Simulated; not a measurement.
## GaFe₂ (P-3m1): the volume from the results

```
Ga Fe
1.0
     2.65302    0.00000    0.00000
    -1.32651    2.29758    0.00000
     0.00000    0.00000    6.33909
Ga Fe
1 2
Direct
  0.00000 0.00000 0.00000
  0.33333 0.66667 0.66656
  0.66667 0.33333 0.33344
```

The reference geometry is a structure from the Materials Project; nothing is relaxed.

Settings: PBE, 14×14×6 k mesh, Fermi–Dirac smearing of 0.1 eV. PAW means the program on its default frozen-core files. Site moments are integrated in spheres about the atoms. Start moments (μB): Fe2 3, Fe3 3.

The cell is scaled evenly, and every run starts from the same moments. Some of the runs:

```json
{"V/V₀": "0.8", "cell moment (μB)": "1.95", "largest site moment (μB)": "0.98", "F − F(V₀) (meV/atom)": "217"}
{"V/V₀": "0.95", "cell moment (μB)": "4.37", "largest site moment (μB)": "2.25", "F − F(V₀) (meV/atom)": "12"}
{"V/V₀": "1", "cell moment (μB)": "4.75", "largest site moment (μB)": "2.45", "F − F(V₀) (meV/atom)": "0"}
```

**Question.** Another run of the series gave cell moment (μB) = 1.20, largest site moment (μB) = 0.60, F − F(V₀) (meV/atom) = 578. At which V/V₀ was it made?
A. 1.05
B. 0.85
C. 0.72
D. 1.1
E. 1.18

**Answer.** C. V/V₀ = 0.72.

**Question.** Another run of the series gave cell moment (μB) = 2.46, largest site moment (μB) = 1.25, F − F(V₀) (meV/atom) = 105. At which V/V₀ was it made?
A. 1.05
B. 1.1
C. 0.72
D. 1.18
E. 0.85

**Answer.** E. V/V₀ = 0.85.

The whole series:

```csv
V/V₀,cell moment (μB),largest site moment (μB),F − F(V₀) (meV/atom)
0.72,1.20,0.60,578
0.8,1.95,0.98,217
0.85,2.46,1.25,105
0.95,4.37,2.25,12
1,4.75,2.45,0
1.05,4.98,2.57,11
1.1,5.14,2.66,42
1.18,5.36,2.78,120
```

Under strong compression frozen cores are worth checking against an all-electron run. These are results for the start and cell typed. The real compound can order otherwise, in a larger cell, or not at all, since semilocal functionals at zero temperature often overstate magnetism.

Time and hardware: 8 timed runs behind this (inputs of 3 atoms) took 30 to 38 s of wall time each (median 32 s), on 2 threads of Intel Xeon at 2.5 GHz (Skylake/Cascade Lake). Launch command: `dft run input.yaml --threads 2 --pin off --max-ram 6144MiB --backend cpu --events-out ev --progress --plain --runs-dir out`. The hosts were shared, and the program was a development build.
